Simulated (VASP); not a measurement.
# Si (P6_3/mmc) in VASP: a series of runs, part 2 of 2

VASP 6.6.1. Earlier steps stand in the parts before.

## (4) Dielectric tensor, PBEsol

This run uses another cell than the first one, of 20.05 Å³/atom, 1.018 times its volume.

Input file INCAR:

```
  PREC = Accurate
  ENCUT = 600
  EDIFF = 1E-8
  ISMEAR = 0
  SIGMA = 0.03
  LREAL = F
  LASPH = T
  NELM = 80
  ALGO = Normal
  ISIF = 2
  LWAVE = F
  LCHARG = F
  GGA = PS
  LEPSILON = T
  KPAR = 2
```

Input file KPOINTS:

```
Automatic mesh
0
Gamma
  15 15 7
```

Input file POSCAR:

```
Si                                      
1.0
    3.8266712453      0.0000000000      0.0000000000
   -1.9133356227      3.3139945104      0.0000000000
    0.0000000000      0.0000000000      6.3256378069
  Si            
     4
Direct
     0.3333333300000021    0.6666666699999979    0.0629719524720542
     0.6666666699999979    0.3333333300000021    0.5629719524720542
     0.3333333300000021    0.6666666699999979    0.4370280475279458
     0.6666666699999979    0.3333333300000021    0.9370280475279458
```

Potentials or basis: VASP PAW PBE potentials, release 64 (Si).

Started as:

```sh
$ cat potpaw_PBE.64/Si/POTCAR > POTCAR
$ mpirun -np 2 vasp_std > vasp.out
```

OUTCAR:

```text
PREC = Accurate
   ENCUT = 600
   EDIFF = 1E-8
   ISMEAR = 0
   LREAL = F
   LASPH = T
   NELM = 80
   ISIF = 2
   GGA = PS
   LEPSILON = T

 ion  position               nearest neighbor table
   1  0.333  0.667  0.063-   4 2.35   4 2.35   4 2.35   3 2.37
   2  0.667  0.333  0.563-   3 2.35   3 2.35   3 2.35   4 2.37
   3  0.333  0.667  0.437-   2 2.35   2 2.35   2 2.35   1 2.37
   4  0.667  0.333  0.937-   1 2.35   1 2.35   1 2.35   2 2.37

  LATTYP: Found a hexagonal cell.
 ALAT       =     3.8266712453
 C/A-ratio  =     1.6530392609

  Lattice vectors:

 A1 = (   3.8266712453,   0.0000000000,   0.0000000000)
 A2 = (  -1.9133356227,   3.3139945104,   0.0000000000)
 A3 = (   0.0000000000,   0.0000000000,   6.3256378069)

Analysis of symmetry for initial positions (statically):
=====================================================================
 Subroutine PRICEL returns:
 Original cell was already a primitive cell.

 Routine SETGRP: Setting up the symmetry group for a
 hexagonal supercell.

 Subroutine GETGRP returns: Found 24 space group operations
 (whereof 12 operations were pure point group operations)
 out of a pool of 24 trial point group operations.

[... 596 lines left out ...]

 PIEZOELECTRIC TENSOR FIELD DIRECTION 3  (e Angst)
 -----------------------------------------------------------------------------
    -0.01525  0.00000  0.00000           ( -0.00000  0.00000  0.00000)
     0.00000 -0.01525  0.00000           (  0.00000 -0.00000  0.00000)
     0.00000 -0.00000  0.03038           (  0.00000 -0.00000  0.00002)

 PIEZOELECTRIC TENSOR FIELD DIRECTION 3  (C/m^2)
 -----------------------------------------------------------------------------
    -0.00305  0.00000  0.00000
     0.00000 -0.00305  0.00000
     0.00000 -0.00000  0.00607

 MACROSCOPIC STATIC DIELECTRIC TENSOR (including local field effects in DFT)
 ------------------------------------------------------
          13.067479    -0.000000     0.000000
          -0.000000    13.067479    -0.000000
           0.000000    -0.000000    14.170278
 ------------------------------------------------------

 PIEZOELECTRIC TENSOR (including local field effects)  for field in x, y, z        (e  Angst)
          XX          YY          ZZ          XY          YZ          ZX
  --------------------------------------------------------------------------------
  x     0.00000     0.00000     0.00000     0.00000     0.00000     0.00000
  y     0.00000     0.00000     0.00000     0.00000     0.00000     0.00000
  z     0.00000     0.00000     0.00000     0.00000     0.00000     0.00000

 PIEZOELECTRIC TENSOR (including local field effects)  for field in x, y, z        (C/m^2)
          XX          YY          ZZ          XY          YZ          ZX
  --------------------------------------------------------------------------------
  x     0.00000     0.00000     0.00000     0.00000     0.00000     0.00000
  y     0.00000     0.00000     0.00000     0.00000     0.00000     0.00000
  z     0.00000     0.00000     0.00000     0.00000     0.00000     0.00000

 BORN EFFECTIVE CHARGES (including local field effects) (in |e|, cummulative output)
 ---------------------------------------------------------------------------------
 ion    1
    1     0.00000     0.00000     0.00000
    2     0.00000     0.00000     0.00000
    3    -0.00000     0.00000     0.00000
 ion    2
    1     0.00000     0.00000     0.00000
    2     0.00000     0.00000    -0.00000
    3     0.00000     0.00000     0.00000
 ion    3
    1     0.00000     0.00000     0.00000
    2     0.00000     0.00000    -0.00000
    3     0.00000     0.00000     0.00000
 ion    4
    1     0.00000     0.00000     0.00000
    2     0.00000     0.00000     0.00000
    3    -0.00000    -0.00000     0.00000
```

stdout:

```text
POSCAR found type information on POSCAR Si
 POSCAR found :  1 types and       4 ions
 scaLAPACK will be used
 -----------------------------------------------------------------------------
|                                                                             |
|                                                                             |
|     You enforced a specific xc type in the INCAR file but a different       |
[... 28 lines left out ...]
  Direction:   1
 dielectric tensor                  component  1 :    13.067    -2.435    -0.164
 Linear response to external field, progress :
  Direction:   2
 dielectric tensor                  component  2 :    -2.420    13.067    -2.208
 Linear response to external field, progress :
  Direction:   3
 dielectric tensor                  component  3 :    -2.579    -2.079    14.170
 Born effective charges drift removed
```

Wall time 4.6 min (2 MPI ranks of Intel Xeon 6975P-C (Granite Rapids), shared host); peak memory 0.75 GiB.

Results:

```
Band gap on the k mesh                  : 0.31 eV, indirect (least direct gap 0.96 eV)
Electronic dielectric tensor (diagonal) : 13.07, 13.07, 14.17
Born charges (mean of the diagonal)     : Si +0.00 e
```

Electronic dielectric tensor:
```
13.07  0.00  0.00
 0.00 13.07  0.00
 0.00  0.00 14.17
```

Born effective charge tensors (e):
atom 1, Si
```
0.00 0.00 0.00
0.00 0.00 0.00
0.00 0.00 0.00
```
atom 2, Si
```
0.00 0.00 0.00
0.00 0.00 0.00
0.00 0.00 0.00
```
atom 3, Si
```
0.00 0.00 0.00
0.00 0.00 0.00
0.00 0.00 0.00
```
atom 4, Si
```
0.00 0.00 0.00
0.00 0.00 0.00
0.00 0.00 0.00
```

Caveat: the gap is small at this level, which inflates the dielectric constant; the PAW data sets were made with another functional, which shifts forces and pressure a little; an odd mesh through Γ misses points on the zone boundary, where band edges often lie.

## (5) The runs side by side

| task | level | potentials or basis | cell | k mesh | monkhorst-Pack mesh | by perturbation theory | gap on the mesh (eV) |
| --- | --- | --- | --- | --- | --- | --- | --- |
| dielectric tensor | LDA | VASP PAW LDA potentials, release 64 (Si) | P6_3/mmc, 19.7 Å³/atom | 15 × 15 × 7 | no | - | 0.28 |
| phonons | PBEsol | VASP PAW PBE potentials, release 64 (Si) | P6_3/mmc, 20.05 Å³/atom | 9 × 9 × 4 | - | no | - |
| dielectric tensor | PBEsol | VASP PAW PBE potentials, release 64 (Si) | P6_3/mmc, 20.05 Å³/atom | 15 × 15 × 7 | no | - | 0.31 |

Alike in all rows: no spin polarisation; cutoff (eV) 600; smearing gaussian 0.03 eV.

Caveats: the gap is small at this level, which inflates the dielectric constant (some runs); an odd mesh through Γ misses points on the zone boundary, where band edges often lie (some runs); the PAW data sets were made with another functional, which shifts forces and pressure a little (some runs).

Absolute energies hang on the potentials; compare differences alone.
